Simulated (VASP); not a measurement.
**NbIr under changes of volume**

One of the cells (15.998 Å³/atom); the others are scaled copies at fixed shape and fractional positions:

```
Ir Nb
1.0
     2.86922    0.00000    0.00000
     0.00000    2.86922    0.00000
     0.00000    0.00000    3.88657
Ir Nb
1 1
Direct
  0.00000 0.00000 0.00000
  0.50000 0.50000 0.50000
```

```yaml
Program: VASP 6.6.1
Functional: PBE
Potentials_or_basis: VASP PAW PBE potentials, release 64 (Ir, Nb_sv)
Cutoff: 520 eV
k_mesh: 9 × 9 × 7
Occupations: fermi-dirac, width 0.05 eV
Spin: no spin polarisation
```

```csv
volume (Å³/atom),energy over the lowest point (meV/atom),pressure (GPa)
14.743,98.39,26.3
15.057,54.33,18.8
15.371,?,?
15.998,0.00,0.6
16.312,3.57,-4.3
16.625,16.19,-8.6
```

Q: What does the run at 15.371 Å³/atom give?

A: Energy over the lowest point 24.18 meV/atom; pressure 12.1 GPa.

Worked out: A Birch-Murnaghan fit of order 3 (a polynomial in V^(-2/3)) to the other rows has its minimum at 16.04 Å³/atom with B0 = V·E''(V) = 259 GPa and B' = 4.4 at fixed shape and positions, which overstates the stiffness. It gives 24.16 meV/atom at 15.371 Å³/atom, against the run's 24.18, and -dE/dV = 12.1 GPa, against 12.1.

Energies are extrapolated to zero smearing.

Time and hardware: 6 timed runs behind this (PBE equation of state; inputs of 2 atoms) needed 50 to 56 s of wall time each (median 53 s), on one MPI rank of Intel Xeon Platinum 8488C (Sapphire Rapids). Launch command: `mpirun -np 1 vasp_std > vasp.out`. The hosts were shared with other jobs, which can slow a run.
